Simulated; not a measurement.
Te:

```xyz
3
Lattice="4.4540 0.0000 0.0000 -2.2270 3.8573 0.0000 0.0000 0.0000 5.9240" Properties=species:S:1:pos:R:3 pbc="T T T"
Te    1.6279    2.8197    0.0000
Te   -0.5991    1.0376    3.9493
Te    1.1981    0.0000    1.9747
```

Base run:

```yaml
Program: an electronic-structure code
Functional: PBEsol
Potentials_or_basis: all-electron LAPW, scalar-relativistic
Cutoff: 215 eV (chosen from the basis error)
Basis_error_allowed: 0.002 eV/atom
k_mesh: 7 × 7 × 5
Occupations: fermi-dirac, width 0.05 eV
Spin: no spin polarisation
```

Its results: pressure -0.9 GPa; largest force 0.099 eV/Å.

Problem. After a change of settings the same cell gave: pressure -1.9 GPa; largest force 0.053 eV/Å. Which change was it?
A. functional from PBEsol to LDA
B. functional from PBEsol to PBE
C. functional from PBEsol to r2SCAN

Solution. A.

LDA binds more tightly than PBEsol, so the same cell stands under less pressure.

Timing: 4 timed runs behind this (inputs of 3 atoms) took 41 to 53 s of wall time each, on 2 threads of AMD EPYC 7R43 (Zen 3). The hosts were shared, and the program was a development build.
